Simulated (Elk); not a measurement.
## Magneto-optics of Fe (Im-3m)

```
Fe
1.0
    -1.44300    1.44300    1.44300
     1.44300   -1.44300    1.44300
     1.44300    1.44300   -1.44300
Fe
1
Direct
  0.00000 0.00000 0.00000
```

The source of the geometry is a structure as deposited in COD (the entry's cell lengths or inner coordinates differ somewhat from later room-temperature determinations); atoms and cell stay fixed.

Functional, mesh and filling: PBE, 12×12×12 k mesh, Fermi–Dirac smearing of 0.05 eV. Elk is version 11.2.3 with local patches, all-electron APW+lo. Site moments are integrated in spheres about the atoms. Seed fields start moments on Fe↑.

Spin–orbit coupling is on, with moments along z. The ground state is converged again, to looser thresholds, on a 18×18×18 mesh, where the moments are read and the optical conductivity of independent particles is summed with a Lorentzian width of 0.4 eV and a Drude term of the same width. θ + iε = −σxy/(σxx √(1 + 4πiσxx/ω)) for light along z, polarised along x, and the spin magnetisation along +z, which has the majority spins' angular momentum along −z.

```json
{"ħω (eV)": "0.40", "rotation θ (°)": "-0.037", "ellipticity ε (°)": "+0.108", "Re σxx (10¹⁵ s⁻¹)": "9.42", "ω Im σxy (10³⁰ s⁻²)": "+0.067"}
{"ħω (eV)": "0.60", "rotation θ (°)": "-0.070", "ellipticity ε (°)": "+0.177", "Re σxx (10¹⁵ s⁻¹)": "7.29", "ω Im σxy (10³⁰ s⁻²)": "+0.131"}
{"ħω (eV)": "0.80", "rotation θ (°)": "-0.145", "ellipticity ε (°)": "+0.232", "Re σxx (10¹⁵ s⁻¹)": "6.28", "ω Im σxy (10³⁰ s⁻²)": "+0.216"}
{"ħω (eV)": "1.00", "rotation θ (°)": "-0.238", "ellipticity ε (°)": "+0.242", "Re σxx (10¹⁵ s⁻¹)": "5.81", "ω Im σxy (10³⁰ s⁻²)": "+0.305"}
{"ħω (eV)": "1.20", "rotation θ (°)": "-0.321", "ellipticity ε (°)": "+0.221", "Re σxx (10¹⁵ s⁻¹)": "5.52", "ω Im σxy (10³⁰ s⁻²)": "+0.381"}
{"ħω (eV)": "1.40", "rotation θ (°)": "-0.396", "ellipticity ε (°)": "+0.171", "Re σxx (10¹⁵ s⁻¹)": "5.40", "ω Im σxy (10³⁰ s⁻²)": "+0.452"}
{"ħω (eV)": "1.60", "rotation θ (°)": "-0.442", "ellipticity ε (°)": "+0.097", "Re σxx (10¹⁵ s⁻¹)": "5.49", "ω Im σxy (10³⁰ s⁻²)": "+0.530"}
{"ħω (eV)": "1.80", "rotation θ (°)": "-0.460", "ellipticity ε (°)": "+0.019", "Re σxx (10¹⁵ s⁻¹)": "5.63", "ω Im σxy (10³⁰ s⁻²)": "+0.613"}
{"ħω (eV)": "2.00", "rotation θ (°)": "-0.450", "ellipticity ε (°)": "-0.063", "Re σxx (10¹⁵ s⁻¹)": "5.85", "ω Im σxy (10³⁰ s⁻²)": "+0.695"}
{"ħω (eV)": "2.20", "rotation θ (°)": "-0.407", "ellipticity ε (°)": "-0.130", "Re σxx (10¹⁵ s⁻¹)": "6.22", "ω Im σxy (10³⁰ s⁻²)": "+0.768"}
{"ħω (eV)": "2.39", "rotation θ (°)": "-0.345", "ellipticity ε (°)": "-0.164", "Re σxx (10¹⁵ s⁻¹)": "6.63", "ω Im σxy (10³⁰ s⁻²)": "+0.803"}
{"ħω (eV)": "2.59", "rotation θ (°)": "-0.291", "ellipticity ε (°)": "-0.164", "Re σxx (10¹⁵ s⁻¹)": "6.90", "ω Im σxy (10³⁰ s⁻²)": "+0.783"}
{"ħω (eV)": "2.79", "rotation θ (°)": "-0.258", "ellipticity ε (°)": "-0.152", "Re σxx (10¹⁵ s⁻¹)": "6.95", "ω Im σxy (10³⁰ s⁻²)": "+0.741"}
{"ħω (eV)": "2.99", "rotation θ (°)": "-0.233", "ellipticity ε (°)": "-0.139", "Re σxx (10¹⁵ s⁻¹)": "6.79", "ω Im σxy (10³⁰ s⁻²)": "+0.675"}
{"ħω (eV)": "3.19", "rotation θ (°)": "-0.217", "ellipticity ε (°)": "-0.122", "Re σxx (10¹⁵ s⁻¹)": "6.45", "ω Im σxy (10³⁰ s⁻²)": "+0.601"}
{"ħω (eV)": "3.39", "rotation θ (°)": "-0.208", "ellipticity ε (°)": "-0.104", "Re σxx (10¹⁵ s⁻¹)": "5.90", "ω Im σxy (10³⁰ s⁻²)": "+0.524"}
{"ħω (eV)": "3.59", "rotation θ (°)": "-0.209", "ellipticity ε (°)": "-0.085", "Re σxx (10¹⁵ s⁻¹)": "5.18", "ω Im σxy (10³⁰ s⁻²)": "+0.457"}
{"ħω (eV)": "3.79", "rotation θ (°)": "-0.218", "ellipticity ε (°)": "-0.071", "Re σxx (10¹⁵ s⁻¹)": "4.54", "ω Im σxy (10³⁰ s⁻²)": "+0.418"}
{"ħω (eV)": "3.99", "rotation θ (°)": "-0.229", "ellipticity ε (°)": "-0.062", "Re σxx (10¹⁵ s⁻¹)": "4.05", "ω Im σxy (10³⁰ s⁻²)": "+0.393"}
{"ħω (eV)": "4.19", "rotation θ (°)": "-0.248", "ellipticity ε (°)": "-0.052", "Re σxx (10¹⁵ s⁻¹)": "3.68", "ω Im σxy (10³⁰ s⁻²)": "+0.391"}
{"ħω (eV)": "4.39", "rotation θ (°)": "-0.280", "ellipticity ε (°)": "-0.052", "Re σxx (10¹⁵ s⁻¹)": "3.44", "ω Im σxy (10³⁰ s⁻²)": "+0.409"}
{"ħω (eV)": "4.59", "rotation θ (°)": "-0.314", "ellipticity ε (°)": "-0.070", "Re σxx (10¹⁵ s⁻¹)": "3.35", "ω Im σxy (10³⁰ s⁻²)": "+0.437"}
{"ħω (eV)": "4.79", "rotation θ (°)": "-0.345", "ellipticity ε (°)": "-0.103", "Re σxx (10¹⁵ s⁻¹)": "3.34", "ω Im σxy (10³⁰ s⁻²)": "+0.471"}
{"ħω (eV)": "4.99", "rotation θ (°)": "-0.368", "ellipticity ε (°)": "-0.156", "Re σxx (10¹⁵ s⁻¹)": "3.29", "ω Im σxy (10³⁰ s⁻²)": "+0.478"}
{"ħω (eV)": "5.19", "rotation θ (°)": "-0.370", "ellipticity ε (°)": "-0.221", "Re σxx (10¹⁵ s⁻¹)": "3.18", "ω Im σxy (10³⁰ s⁻²)": "+0.440"}
{"ħω (eV)": "5.39", "rotation θ (°)": "-0.355", "ellipticity ε (°)": "-0.293", "Re σxx (10¹⁵ s⁻¹)": "3.06", "ω Im σxy (10³⁰ s⁻²)": "+0.380"}
{"ħω (eV)": "5.59", "rotation θ (°)": "-0.310", "ellipticity ε (°)": "-0.382", "Re σxx (10¹⁵ s⁻¹)": "3.01", "ω Im σxy (10³⁰ s⁻²)": "+0.309"}
{"ħω (eV)": "5.79", "rotation θ (°)": "-0.201", "ellipticity ε (°)": "-0.459", "Re σxx (10¹⁵ s⁻¹)": "3.09", "ω Im σxy (10³⁰ s⁻²)": "+0.207"}
{"ħω (eV)": "5.99", "rotation θ (°)": "-0.045", "ellipticity ε (°)": "-0.461", "Re σxx (10¹⁵ s⁻¹)": "3.30", "ω Im σxy (10³⁰ s⁻²)": "+0.067"}
{"ħω (eV)": "6.19", "rotation θ (°)": "+0.073", "ellipticity ε (°)": "-0.371", "Re σxx (10¹⁵ s⁻¹)": "3.59", "ω Im σxy (10³⁰ s⁻²)": "-0.094"}
{"ħω (eV)": "6.39", "rotation θ (°)": "+0.115", "ellipticity ε (°)": "-0.265", "Re σxx (10¹⁵ s⁻¹)": "3.69", "ω Im σxy (10³⁰ s⁻²)": "-0.213"}
{"ħω (eV)": "6.59", "rotation θ (°)": "+0.117", "ellipticity ε (°)": "-0.182", "Re σxx (10¹⁵ s⁻¹)": "3.58", "ω Im σxy (10³⁰ s⁻²)": "-0.247"}
{"ħω (eV)": "6.78", "rotation θ (°)": "+0.106", "ellipticity ε (°)": "-0.122", "Re σxx (10¹⁵ s⁻¹)": "3.35", "ω Im σxy (10³⁰ s⁻²)": "-0.227"}
{"ħω (eV)": "6.98", "rotation θ (°)": "+0.091", "ellipticity ε (°)": "-0.069", "Re σxx (10¹⁵ s⁻¹)": "3.08", "ω Im σxy (10³⁰ s⁻²)": "-0.179"}
```

Problem. What spin and orbital moments go with this spectrum?

Solution. Site moments (μB): Fe 2.29. Cell moment 2.23 μB. Orbital moments in the spheres (μB, signed like the spin moments): Fe +0.045.

Elk makes no search for lower states. An unnamed-code run of the same cell ends with similar spin moments, but no second code checked the orbital moments or the optical spectrum, which moves with the basis, the empty states and the mesh. None of this fixes the real material's magnetic order: only patterns that fit the cell were computed, at zero temperature, with a functional that can overstate moments.

The Elk run behind this took 4.3 min of wall time on 2 threads of Arm Neoverse N1. The command was `OMP_NUM_THREADS=2 elk`. The host was shared with other jobs.
